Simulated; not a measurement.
Input and command of a calculation (plane waves; scalar-relativistic PAW potentials unless the input names others):

```yaml
crystal:
  lattice:
    - [0.0, 2.326874, 2.326874]
    - [2.238874, 0.088, 2.238874]
    - [2.326874, 2.326874, 0.0]
  atoms:
    - { symbol: Nb, position: [0.0, 0.0, 0.0] }
    - { symbol: C, position: [0.5, 0.5, 0.5] }
basis:
  ecutwfc: 420
kpoints:
  mp_grid: { grid: [15, 14, 15] }
hamiltonian:
  xc: pbe96
scf:
  occupations: { method: gaussian, width: 0.1 }
  max_iter: 100
output:
  forces: true
  eigenvalues: true
  stress: true
```

```bash
dft run input.yaml --threads 1 --pin off --max-ram 1331MiB --backend cpu --events-out ev --progress --plain --runs-dir out
```

Question: What will the program do with this input?

Answer: The program refuses it, because of an unknown functional (hamiltonian.xc: "pbe" → "pbe96"). With the sound run's settings it is accepted.

Abridged log:
```
Error: YAML parse error: error: line 14 column 7: hamiltonian.xc: unknown variant `pbe96`, expected one of `lda`, `lda-pw`, `pw92`, `pbe`, `pbesol`, `rpbe`, `revpbe`, `blyp`, `pbe0`, `revpbe0`, `b3lyp`, `b3lyp5`, `hse06`, `wpbeh`, `hiss`, `lc_wpbe`, `cam_b3lyp`, `hf`, `r2scan`, `r2scanh`, `r2scan0`, `r2scan50`
  --> <input>:14:7
   |
12 |   mp_grid: { grid: [15, 14, 15] }
13 | hamiltonian:
14 |   xc: pbe96
   |       ^ hamiltonian.xc: unknown variant `pbe96`, expected one of `lda`, `lda-pw`, `pw92`, `pbe`, `pbesol`, `rpbe`, `revpbe`, `blyp`, `pbe0`, `revpbe0`, `b3lyp`, `b3lyp5`, `hse06`, `wpbeh`, `hiss`, `lc_wpbe`, `cam_b3lyp`, `hf`, `r2scan`, `r2scanh`, `r2scan0`, `r2scan50`
15 | scf:
16 |   occupations: { method: gaussian, width: 0.1 }
   |
```